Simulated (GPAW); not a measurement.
A run of GPAW 26.7.0 is set up as follows.

The input run.py:

```python
import numpy as np
from ase import Atoms
from ase.dft.bandgap import bandgap
from ase.io import write
from gpaw import GPAW, PW
from gpaw.response.df import DielectricFunction

atoms = Atoms(['Pb', 'Pb', 'O', 'O'],
              cell=[[3.9360744706, 0.0, 0.0],
                    [0.0, 3.9360744706, 0.0],
                    [0.0, 0.0, 4.942288997]],
              scaled_positions=[[0.5, 0.0, 0.76],
                                [0.0, 0.5, 0.24],
                                [0.5, 0.5, 0.0],
                                [0.0, 0.0, 0.0]],
              pbc=True)

calc = GPAW(mode=PW(650),
            xc='PBE',
            kpts={'size': (5, 5, 4), 'gamma': True},
            occupations={'name': 'fermi-dirac', 'width': 0.001},
            nbands=33,
            convergence={'density': 1e-06},
            maxiter=150,
            txt='gpaw.txt')
atoms.calc = calc
energy = atoms.get_potential_energy()
calc.write('gs.gpw')
write('result.traj', atoms)
print(f'Energy: {energy:.6f} eV')
print('Fermi level:', round(calc.get_fermi_level(), 4), 'eV')
print(f'Gap: {bandgap(calc)[0]:.4f} eV, direct: {bandgap(calc, direct=True)[0]:.4f} eV')

for size in [(6, 6, 5)]:
    name = 'x'.join(str(n) for n in size)
    dense = calc.fixed_density(kpts={'size': size, 'gamma': True},
                               nbands=66, convergence={'bands': 60, 'eigenstates': 1e-7},
                               update_fermi_level=True, txt=f'dense-{name}.txt')
    dense.write(f'{name}.gpw', mode='all')
    df = DielectricFunction(f'{name}.gpw', frequencies=np.array([0.0]), hilbert=False, eta=0.001,
                            ecut=80, nbands=60, intraband=False, txt=f'df-{name}.txt')
    for xc in ['RPA']:
        for direction in ['x', 'y', 'z', [0, 1, 1], [1, 0, 1], [1, 1, 0]]:
            e0, e = df.get_macroscopic_dielectric_constant(xc=xc, direction=direction)
            print(f'{name} {xc} {direction}: {e0:.4f} without, {e:.4f} with local fields')
```

Potentials or basis: GPAW PAW data sets (gpaw-data 1.2.1), pw.

Run with:

```console
$ OMP_NUM_THREADS=1 python run.py
```

(1) Estimate the electronic dielectric tensor (diagonal).

(2) What does it give for the band gap on the k mesh?

Answers

(1) 6.50, 6.50, 5.98.

(2) 1.53 eV, indirect (least direct gap 2.47 eV).

Caveat: the long-wavelength limit can be off by a per cent or two; spin-orbit coupling is left out, which as a rule narrows the gap of such compounds by several tenths of an eV; an odd mesh through Γ misses points on the zone boundary, where band edges often lie.

A run of the GPAW calculation behind this (4 atoms in its input) took 5.2 min (wall time) on one thread of Intel Xeon at 2.5 GHz (Skylake/Cascade Lake). The host was shared with other jobs, which can slow a run.
